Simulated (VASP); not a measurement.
A calculation with VASP 6.6.1 of SnS2 (Berndtite-2T) (ASE script, structure typed inline):

The input run.py:

```python
from ase import Atoms
from ase.calculators.vasp import Vasp
from ase.dft.bandgap import bandgap

atoms = Atoms(
    ['Sn', 'S', 'S'],
    cell=[[3.639, 0.0, 0.0], [-1.8195, 3.1514664444, 0.0], [0.0, 0.0, 5.868]],
    scaled_positions=[[0.0, 0.0, 0.0], [0.6666666667, 0.3333333333, 0.75], [0.3333333333, 0.6666666667, 0.25]],
    pbc=True,
)
calc = Vasp(
    directory='calc',
    xc='pbesol',
    pp='PBE',
    setups='materialsproject',
    prec='Accurate',
    encut=520,
    ediff=1e-06,
    ismear=0,
    sigma=0.1,
    lreal=False,
    lasph=True,
    nelm=100,
    algo='Normal',
    isif=2,
    lwave=False,
    lcharg=False,
    kpts=[8, 8, 5],
    gamma=True,
    nbands=20,
)
atoms.calc = calc

print('energy (eV):', atoms.get_potential_energy())
print('free energy (eV):', atoms.get_potential_energy(force_consistent=True))
print('forces (eV/A):')
print(atoms.get_forces())
print('stress (eV/A^3, Voigt):', atoms.get_stress())
print('Fermi level (eV):', calc.get_fermi_level())
gap, top, bottom = bandgap(calc)
print('band gap (eV):', gap, 'from (spin, k, band)', top, 'to', bottom)
```

Potentials or basis: VASP PAW PBE potentials, release 64 (Sn_d, S).

Run with:

```console
$ python run.py
```

**Question.** Write the same calculation in another form: native input, structure from a POSCAR.

**Answer.** As run:

File INCAR:

```
SYSTEM = SnS2
PREC = Accurate ; ENCUT = 520
EDIFF = 1E-7 ; ISMEAR = 0
SIGMA = 0.1 ; LREAL = .FALSE.
LASPH = .TRUE. ; NELM = 80
ALGO = Fast ; ISIF = 2
LWAVE = .FALSE. ; LCHARG = .TRUE.
GGA = PS ; LELF = .TRUE.
LVHAR = .TRUE.
```

Contents of KPOINTS:

```
regular mesh
0
G
  8 8 5
  0 0 0
```

Contents of POSCAR:

```
SnS2
3.639
    1.000000000000      0.000000000000      0.000000000000
   -0.500000000000      0.866025403792      0.000000000000
    0.000000000000      0.000000000000      1.612530915087
Sn S
1 2
Direct
    0.0000000000      0.0000000000      0.0000000000
    0.6666666667      0.3333333333      0.7500000000
    0.3333333333      0.6666666667      0.2500000000
```

Potentials or basis: VASP PAW PBE potentials, release 64 (Sn_d, S).

Launch:

```bash
$ cat potpaw_PBE.64/Sn_d/POTCAR potpaw_PBE.64/S/POTCAR > POTCAR
$ mpirun -np 1 vasp_std > vasp.out
```

Both were run:

|  | ASE script, structure typed inline | native input, structure from a POSCAR |
| --- | --- | --- |
| Pressure | 1.1 GPa | 1.1 GPa |
| Largest force | 0.098 eV/Å | 0.098 eV/Å |
| Band gap on the k mesh | 1.39 eV, indirect (least direct gap 1.87 eV) | 1.39 eV, indirect (least direct gap 1.87 eV) |

Keys that steer only the numerical path or the files written may differ.

Caveat: the PAW data sets were made with another functional, which shifts forces and pressure a little; spin-orbit coupling is left out, which moves the levels of the heavy elements; an odd mesh through Γ misses points on the zone boundary, where band edges often lie; this functional lacks dispersion, which binds the layers, so the pressure and a relaxed spacing across them are unreliable.

Of two timed runs behind this (PBEsol single point; inputs of 3 atoms), the shorter needed 42 s of wall time and the longer 46 s, on one MPI rank of Intel Xeon Platinum 8559C (Emerald Rapids). The hosts were shared with other jobs.
